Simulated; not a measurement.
# Computed properties of RuP3 (P-1)

All numbers come from an electronic-structure code. (Simulation; no magnetic order is allowed.)

A 16-atom cell of RuP3 (P-1) from a materials database, relaxed with r2SCAN. It is triclinic, P-1 (No. 2); a = 5.895 Å, b = 5.952 Å, c = 8.117 Å, α = 68.7°, β = 70.3°, γ = 72.8° in the conventional setting, 15.30 Å³ an atom. P has 1 P at 2.21 Å and 3 Ru at 2.37–2.42 Å; P has 3 P at 2.19–2.23 Å and 1 Ru at 2.29 Å; P has 3 P at 2.19–2.21 Å and 1 Ru at 2.40 Å; P has 1 P at 2.21 Å and 3 Ru at 2.35–2.42 Å; P has 2 P at 2.18–2.21 Å and 2 Ru at 2.38–2.41 Å; P has 2 P at 2.18–2.20 Å and 2 Ru at 2.36–2.38 Å; Ru has 6 P at 2.35–2.42 Å; Ru has 6 P at 2.29–2.42 Å.

Band edges at fixed r2SCAN geometry:

| level | k mesh | gap (eV) | kind | edges | least direct gap (eV) |
| --- | --- | --- | --- | --- | --- |
| PBE | 6×6×4 | 0.98 | indirect | Γ → (1/6, 1/3, -1/2) | 1.16 |
| PBE+SOC | 6×6×4 | 0.97 | indirect | Γ → (0.182, 0.328, -1/2) | 1.15 |
| r2SCAN | 6×6×4 | 1.18 | indirect | Γ → (0.182, 0.328, -1/2) | 1.34 |
| HSE06 | 4×4×2 | 1.92 | indirect | Z → (0.182, 0.328, -1/2) | 2.09 |
| PBE0 | 4×4×2 | 2.59 | indirect | Z → (0.182, 0.328, -1/2) | 2.80 |

PBE, PBE+SOC: smearing of 0.02 eV; the others have fixed occupations.
Wave cutoffs: 420 eV, 500 eV (r2SCAN).
Points off the special ones are mesh points or PBE's searched band edges, reused at the other levels.

With HSE06 the valence top lies at Z and the conduction bottom at k = (0.182, 0.328, -1/2), 1.92 eV higher; the smallest vertical gap, at Γ, is 2.09 eV. Spin-orbit coupling changes the PBE gap by -0.01 eV, to 0.97 eV.

r2SCAN covers 21 % of the step from PBE to HSE06. Spin-orbit coupling moves the least or the direct gap by up to 0.01 eV, so it can be left out where a tenth of an eV counts. All these functionals give a gap of the same kind, indirect.

Only the levels marked +SOC include spin-orbit coupling.

Coordinates of k points refer to the reciprocal vectors of the primitive cell of the runs.

The meshes of the hybrids are coarse, so their gaps aren't converged to the digits shown.

Time and hardware: 7 timed runs behind this (inputs of 16 atoms) took 21 s to 2.7 min of wall time each (median 32 s), on one NVIDIA H100 GPU, with 2 threads of AMD EPYC 7R13 (Zen 3). Among them: r2SCAN single point, 21 s; PBE band structure, 21 s; PBE relaxation, 32 s; r2SCAN relaxation, 34 s; HSE06 single point, 2 min; PBE0 single point, 2.7 min. The times give a sense of scale, and aren't a controlled comparison. The hosts were shared, and the program was a development build.
